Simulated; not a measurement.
PbI2, DFT, PBEsol, all-electron LAPW, scalar-relativistic, run on 1 thread of Arm Neoverse V1 on a shared host.

The cell is COD entry 9009114, as deposited and not checked against the literature; nothing was relaxed. The listed cell was then made from it by scaling, straining or moving an atom.

Command: `dft run input.yaml --threads 1 --pin off --max-ram 4096MiB --backend cpu --events-out ev --progress --plain --runs-dir out`

```yaml
crystal:
  lattice:
    - [4.5550018558, 0.0455500186, 0.0455500186]
    - [-2.2380534547, 3.9219723121, 0.0166724639]
    - [0.06977, 0.06977, 6.977]
  atoms:
    - { symbol: Pb, position: [0.0, 0.0, 0.0] }
    - { symbol: I, position: [0.3333333333, 0.6666666667, 0.265] }
    - { symbol: I, position: [0.6666666667, 0.3333333333, 0.735] }
kpoints:
  mp_grid: { grid: [8, 8, 5] }
  band_path:
    path:
      - [0.0, 0.0, 0.0]
      - [0.0, -0.5, 0.0]
      - [0.0, 0.0, 0.5]
      - [0.0, 0.0, 0.0]
      - [-0.5, 0.0, 0.0]
      - [-0.5, 0.5, -0.5]
      - [0.0, 0.0, 0.0]
      - [-0.5, 0.0, -0.5]
      - [-0.5, 0.5, 0.0]
    npoints: 5
scf:
  occupations: { method: fermi_dirac, width: 0.02 }
hamiltonian:
  xc: pbesol
  pseudopotentials: { kind: all_electron, lapw: { basis_error: 0.001 } }
output:
  forces: true
  stress: true
  eigenvalues: true
```

How large is the problem that the program sets up?

162 irreducible k-points, 679 plane waves at Γ, 52 bands.

About how long does it take, and how much memory does it use?

2.5 min of wall time for 8 SCF iterations, with a peak of 1 GiB. Times on shared machines scatter by tens of per cent.
